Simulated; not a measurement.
CuF2:

```xyz
3
Lattice="-1.8664 1.8664 5.9669 1.8664 -1.8664 5.9669 1.8664 1.8664 -5.9669" Properties=species:S:1:pos:R:3 pbc="T T T"
Cu    0.0000    0.0000    0.0000
F     1.8664    0.0000    0.0000
F     0.0000    1.8664    0.0000
```

The cell comes from a database or a generator and needn't be the stable form of this composition.

- Program: an electronic-structure code
- Task: single point
- Functional: PBEsol
- Potentials or basis: built-in PAW
- Cutoff: 420 eV (not typed: the program's choice for these potentials)
- k mesh: 10 × 10 × 10
- Occupations: fermi-dirac, width 0.05 eV
- Spin: no spin polarisation

On this cell: pressure -1.2 GPa; largest force under 0.003 eV/Å; band gap on the k mesh none (metal or under the smearing width).

The same run follows on a disturbed copy (atoms moved at random, drawn with an rms of 0.05 Å):

```
Cu F
1.0
    -1.86640    1.86640    5.96693
     1.86640   -1.86640    5.96693
     1.86640    1.86640   -5.96693
Cu F
1 2
Direct
  0.00268 0.98739 0.99754
  0.00630 0.50258 0.51289
  0.49608 0.99129 0.48523
```

What changes?

The energy (extrapolated to zero smearing) moves by +14.3 meV/atom; pressure -0.9 GPa; largest force 1.096 eV/Å; band gap on the k mesh none (metal or under the smearing width).

Forces in eV/Å, atoms in the order of the input:
```
Cu   0.839 -0.700  0.088
F   -0.945 -0.101 -0.048
F    0.107  0.800 -0.040
```

Stress tensor (GPa, compression positive):
```
-1.30  0.04 -0.03
 0.04 -1.49  0.08
-0.03  0.08 -0.03
```

Caveats: an odd number of electrons without spin polarisation forces a metal; a magnetic or distorted state may lie lower; the run has no spin polarisation; semilocal functionals often make such compounds metallic where correlation or magnetic order opens a gap, which also shifts bond lengths; the PAW data sets come from PBE, with cores solved anew for the run's functional, which leaves a small shift of forces and pressure.

Of two timed runs behind this (PBEsol single point; inputs of 3 atoms), the shorter took 4.8 s of wall time and the longer 40 s, on one thread of Intel Xeon at 2.3 GHz. Launch command: `dft run input.yaml --threads 1 --pin off --max-ram 3584MiB --backend cpu --events-out ev --progress --plain --runs-dir out`. The hosts were shared, so the times are rough. The program was a development build.
